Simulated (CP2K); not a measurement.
**NbRu under changes of volume**

One of the cells (16.139 Å³/atom); the others are scaled copies at fixed shape and fractional positions:

```
Ru Nb
1.0
     3.18400    0.00000    0.00000
     0.00000    3.18400    0.00000
     0.00000    0.00000    3.18400
Ru Nb
1 1
Direct
  0.50000 0.50000 0.50000
  0.00000 0.00000 0.00000
```

- Program: CP2K 2026.2
- Functional: PBEsol
- Potentials or basis: POTENTIAL_UZH Ru GTH-PBE-q16, Nb GTH-PBE-q13; TZVP-MOLOPT-PBE-GTH basis
- Density cutoff: 6123 eV
- k mesh: 8 × 8 × 8
- Occupations: fermi-dirac, width 0.05 eV
- Spin: no spin polarisation

```tsv
volume (Å³/atom)	energy over the lowest point (meV/atom)	pressure (GPa)
15.171	?	?
15.494	0.00	2.5
15.817	0.39	-2.6
16.139	10.62	-7.2
16.462	29.65	-11.4
16.785	56.59	-15.1
17.108	90.61	-18.4
```

Task: What does the run at 15.171 Å³/atom give?

Result: Energy over the lowest point 10.56 meV/atom; pressure 8.3 GPa.

Worked out: A Birch-Murnaghan fit of order 3 (a polynomial in V^(-2/3)) to the other rows has its minimum at 15.64 Å³/atom with B0 = V·E''(V) = 251 GPa and B' = 4.4. It gives 10.60 meV/atom at 15.171 Å³/atom, against the run's 10.56, and -dE/dV = 8.2 GPa, against 8.3.

Energies are extrapolated to zero smearing.

Caveats: the potentials were made for another functional, which shifts forces and pressure; the basis of atomic orbitals isn't converged, which shifts pressures, moduli and gaps.

Timing: 7 timed runs behind this (PBEsol single point; inputs of 2 atoms) took 55 to 99 s of wall time each (median 72 s), on one thread of Arm Neoverse V2. Launch command: `OMP_NUM_THREADS=1 cp2k.psmp -i nbru_eos.inp -o nbru_eos.out`. The hosts were shared with other jobs.
